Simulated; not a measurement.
## MoIr, space group P-6m2: an all-electron equation of state, step by step

Program: an electronic-structure code, Python API.

Interactive session:
```pycon
>>> import dft as az
>>> from ase.eos import EquationOfState
>>> from ase.units import GPa
>>> import numpy as np
>>> vectors0 = np.array([
...     [2.792053, 0.0, 0.0],
...     [-1.396026, 2.417989, 0.0],
...     [0.0, 0.0, 4.469925],
... ])
>>> sites = [
...     ("Mo", (0.0, 0.0, 0.0)),
...     ("Ir", (1 / 3, 2 / 3, 0.5)),
... ]
>>> def crystal_on(cell):
...     crystal = az.Crystal(lattice=az.Lattice.of(cell))
...     for symbol, position in sites:
...         crystal = crystal.atom(symbol, position)
...     return crystal
...
>>> volumes, energies = [], []
>>> for scale in np.linspace(0.92, 1.08, 5):
...     cell = vectors0 * scale ** (1 / 3)
...     calculation = (
...         crystal_on(cell).calculation()
...         .occupations(az.OccupationsMethod.METHFESSEL_PAXTON, width=0.02)  # fractional filling near the Fermi level
...         .scf(max_iterations=80)
...         .functional("pbesol")
...         .kpoints(12, 12, 7)
...         .pseudopotentials("all_electron", lapw=True)
...     )
...     r = calculation.run().report
...     volumes.append(abs(np.linalg.det(cell)) / len(sites))
...     energies.append(r["free_energy_ev"] / len(sites))
...     print(f"{scale:.3f} {volumes[-1]:9.4f} A^3/atom {energies[-1]:16.5f} eV/atom  (estimated basis error {1000 * r['lapw_basis_errors']['total_ev_per_atom']:.2f} meV/atom)")
...
0.920   13.8815 A^3/atom    -297504.70521 eV/atom  (estimated basis error 0.05 meV/atom)
0.960   14.4850 A^3/atom    -297504.73808 eV/atom  (estimated basis error 0.05 meV/atom)
1.000   15.0886 A^3/atom    -297504.71719 eV/atom  (estimated basis error 0.05 meV/atom)
1.040   15.6921 A^3/atom    -297504.65383 eV/atom  (estimated basis error 0.05 meV/atom)
1.080   16.2957 A^3/atom    -297504.55704 eV/atom  (estimated basis error 0.05 meV/atom)
>>> v0, e0, bulk = EquationOfState(volumes, energies, eos="birchmurnaghan").fit()
>>> print(f"V0 = {v0:.4f} A^3/atom, B0 = {bulk / GPa:.1f} GPa")
V0 = 14.5292 A^3/atom, B0 = 336.0 GPa
```

A third-order Birch-Murnaghan fit through the 5 points has its minimum at 14.53 Å³ an atom, 3.7 % below the typed cell, with a bulk modulus of 336 GPa and dB/dP = 4.7. From that minimum the energy rises by 33.0 meV an atom on the compressed side and 181.2 meV on the expanded side.

These settings explore the input space; cutoff and mesh may be short of convergence. Shape and fractional positions are held along the curve, so the bulk modulus is an upper value where they are free to relax, by a factor of two or more in layered or hydrogen-bonded cells. Spin-orbit coupling, which matters for elements this heavy, is left out. The structure comes from a database of computed cells and needn't be a stable or known phase. Hardware and time: 4.8 min on 1 thread of Arm Neoverse V2, on a shared host, peak memory 0.61 GiB.
